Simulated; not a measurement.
Method: DFT PBE, scalar-relativistic, plane waves, PAW. Settings: cutoff 420 eV, Γ-centred meshes spaced at most about 0.3 Å⁻¹, and about 0.25 Å⁻¹ or finer for metals (2π included), Gaussian smearing. No spin polarisation.

Each guess is relaxed in cell and atoms at zero pressure, on a coarse mesh first where it starts far from rest and then on a converged one. The steps can't lower the symmetry of the start, but it can rise. Energies are static (0 K, no zero-point motion).

Two unrelaxed guesses for Bi3Te2S:

A.

```xyz
6
Lattice="5.8087 0.0000 0.0000 -2.9043 5.0305 0.0000 0.0000 0.0000 7.0123" Properties=species:S:1:pos:R:3 pbc="T T T"
Bi    0.0000    3.3537    1.2855
Bi    2.9044    1.6768    5.9618
Bi    2.9044    1.6768    4.0014
Te    0.0000    0.0000    6.5140
Te    2.9044    1.6768    0.8138
S     0.0000    3.3537    3.2318
```

B.

```xyz
6
Lattice="5.9118 0.0000 0.0000 -2.9559 5.1198 0.0000 0.0000 0.0000 7.5206" Properties=species:S:1:pos:R:3 pbc="T T T"
Bi    4.0426    0.0000    3.9801
Bi   -2.0213    3.5010    3.9801
Bi    0.9346    1.6188    3.9801
Te    0.0000    3.4132    7.4101
Te    2.9559    1.7066    7.4101
S     0.0000    0.0000    0.7394
```

Task: Do they relax into the same structure? If not, which is lower?

Result: No. B ends lower, by 109 meV/atom. A: P3m1 at 34.2 Å³/atom → P3m1 at 41.2 Å³/atom; B: P31m at 37.9 Å³/atom → P-62m at 30.3 Å³/atom. Counting S or Te atoms around Bi (for each partner element, those within 1.25 times its shortest distance or 1.15 times the sum of covalent radii, where it is the nearest in units of that sum or under 1.3; the shortest distance is added where it is long for a bond; a slash parts the counts of unlike sites), the end of A has Bi 3/4/4 from 3.0 Å and the end of B has Bi 6. End of A. Conventional cell: a = 5.196 Å, c = 10.571 Å. Around Bi on its first site lie 1 S at 2.64 Å and 3 Te at 3.04 Å; Te on its first site has 3 Bi at 3.07 Å; around S lie 1 Bi at 2.64 Å and 3 Bi at 3.02 Å; 3 more sites not described. End of B. Conventional cell: a = 6.964 Å, c = 4.335 Å. Around Bi lie 2 S at 2.97 Å, 4 Te at 3.29 Å and 2 Bi at 3.53 Å; around Te lie 6 Bi at 3.29 Å; around S lie 6 Bi at 2.97 Å.

Ends held by symmetry can be saddle points. Neither end is the lowest form computed: that has space group P-3m1 (No. 164), is reached from a Materials Project cell and lies 168 meV/atom below the better end. Weakly bound directions are ill-defined at this level, which has no dispersion term (P3m1), and this can change margins and order among such cells. These runs have no spin–orbit coupling, which can matter for Bi and Te. In P-62m, P3m1 an odd number of electrons in the primitive cell allows no gap without spin; a larger cell or a magnetic state could open one. Some types were kept out of the candidates beforehand, so the set may lack a known form.
